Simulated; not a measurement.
LiHPd: convergence with k mesh

Input of the first run (k mesh 3 × 3 × 2); the others differ in this setting and in those tied to it:

The input input.yaml:

```yaml
crystal:
  lattice:
    - [2.7794667, 0.0, 0.0]
    - [0.0, 2.7794667, 0.0]
    - [0.0, 0.0, 3.90431543]
  atoms:
    - { symbol: Pd, position: [-0.01086, 0.013647, -0.003194] }
    - { symbol: Li, position: [0.506887, 0.507296, 0.497139] }
    - { symbol: H, position: [0.514486, 0.514452, -0.002771] }
hamiltonian:
  xc: pbesol
  pseudopotentials: { kind: paw }
kpoints:
  mp_grid: { grid: [3, 3, 2] }
scf:
  occupations: { method: fermi_dirac, width: 0.1 }
output:
  forces: true
  stress: true
  eigenvalues: true
```

Potentials or basis: built-in PAW.

The run is started by

```bash
$ dft run input.yaml --threads 2 --pin off --max-ram 5632MiB --backend cpu --events-out ev --progress --plain --runs-dir out
```

The cell isn't the ideal one: atoms moved at random, drawn with an rms of 0.05 Å.

The cell comes from a database or a generator and needn't be the stable form of this composition.

Hardware: 2 threads of Intel(R) Xeon(R) 6975P-C (Granite Rapids) (shared host).

| k mesh | energy less the tightest run, at zero smearing (meV/atom) | pressure (GPa) | largest force (eV/Å) | SCF cycles | CPU time (s) | peak memory (GiB) |
| --- | --- | --- | --- | --- | --- | --- |
| 3 × 3 × 2 | 60.52 | 0.70 | 0.064 | 6 | 0.55 | 0.28 |
| 4 × 4 × 3 | 45.31 | -0.48 | 0.148 | 6 | 0.73 | 0.3 |
| 5 × 5 × 3 | 8.21 | -1.55 | 0.124 | 6 | 0.89 | 0.31 |
| 6 × 6 × 4 | -9.61 | -2.18 | 0.132 | 6 | 1.5 | 0.34 |
| 7 × 7 × 5 | 3.71 | -1.24 | 0.123 | 6 | 2.2 | 0.37 |
| 9 × 9 × 6 | 0.10 | -1.62 | 0.127 | 6 | 4 | 0.42 |
| 11 × 11 × 8 | 0.85 | -1.52 | 0.127 | 6 | 7.7 | 0.53 |
| 13 × 13 × 9 | -0.29 | -1.61 | 0.127 | 6 | 12 | 0.65 |
| 16 × 16 × 11 | 0.00 | -1.59 | 0.127 | 6 | 22 | 0.95 |

Against the tightest run, the energy stays within 1 meV/atom from 9 × 9 × 6 on; the pressure stays within 0.1 GPa from 9 × 9 × 6 on; the largest force stays within 0.005 eV/Å from 5 × 5 × 3 on. Meshes of other sizes hit other points, so gaps and Fermi surfaces needn't settle smoothly. The tightest run that finished is the yardstick and may itself not be fully converged.

Caveat, for the tightest run too: the PAW data sets come from PBE, with cores solved anew for the run's functional, which leaves a small shift of forces and pressure.
